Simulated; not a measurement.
## AgBr: convergence with k mesh

Input of the first run (k mesh 2 × 2 × 2); the others differ in this setting and in those tied to it:

File input.yaml:

```yaml
crystal:
  lattice:
    - [0.0, 2.87015, 2.87015]
    - [2.87015, 0.0, 2.87015]
    - [2.87015, 2.87015, 0.0]
  atoms:
    - { symbol: Ag, position: [0.0, 0.0, 0.0] }
    - { symbol: Br, position: [0.5, 0.5, 0.5] }
kpoints:
  mp_grid: { grid: [2, 2, 2] }
scf:
  occupations: { method: fermi_dirac, width: 0.05 }
hamiltonian:
  xc: pbe
  pseudopotentials: { kind: all_electron, lapw: { basis_error: 0.001 } }
output:
  forces: true
  stress: true
  eigenvalues: true
```

Potentials or basis: all-electron LAPW, scalar-relativistic.

The run is started by

```bash
$ dft run input.yaml --threads 1 --pin off --max-ram 3072MiB --backend cpu --events-out ev --progress --plain --runs-dir out
```

Hardware: 1 thread of Arm Neoverse V1, with other jobs on the host.

**Question.** The values tried are 2 × 2 × 2, 3 × 3 × 3, 4 × 4 × 4, 5 × 5 × 5, 6 × 6 × 6, 8 × 8 × 8, 10 × 10 × 10, 12 × 12 × 12, loosest first. From which on does the gap on the mesh stay within 0.01 eV of the tightest run that finished?

**Answer.** From 6 × 6 × 6 on.

| k mesh | energy less the tightest run, at zero smearing (meV/atom) | pressure (GPa) | gap on the mesh (eV) | SCF cycles | CPU time (s) | peak memory (GiB) |
| --- | --- | --- | --- | --- | --- | --- |
| 2 × 2 × 2 | 491.52 | 9.16 | 0.567 | 7 | 1.9 | 0.23 |
| 3 × 3 × 3 | 52.72 | 3.19 | 1.031 | 7 | 2.1 | 0.23 |
| 4 × 4 × 4 | 12.33 | 2.60 | 0.668 | 7 | 2.9 | 0.24 |
| 5 × 5 × 5 | 2.59 | 2.39 | 0.813 | 7 | 3.3 | 0.24 |
| 6 × 6 × 6 | 0.70 | 2.34 | 0.673 | 7 | 4.5 | 0.26 |
| 8 × 8 × 8 | 0.06 | 2.32 | 0.673 | 7 | 6.9 | 0.29 |
| 10 × 10 × 10 | 0.00 | 2.32 | 0.673 | 7 | 10 | 0.33 |
| 12 × 12 × 12 | 0.00 | 2.32 | 0.673 | 7 | 15 | 0.39 |

Against the tightest run, the energy stays within 1 meV/atom from 6 × 6 × 6 on; the pressure stays within 0.1 GPa from 5 × 5 × 5 on. Meshes of other sizes hit other points, so gaps and Fermi surfaces needn't settle smoothly. The tightest run that finished is the yardstick and may itself not be fully converged.
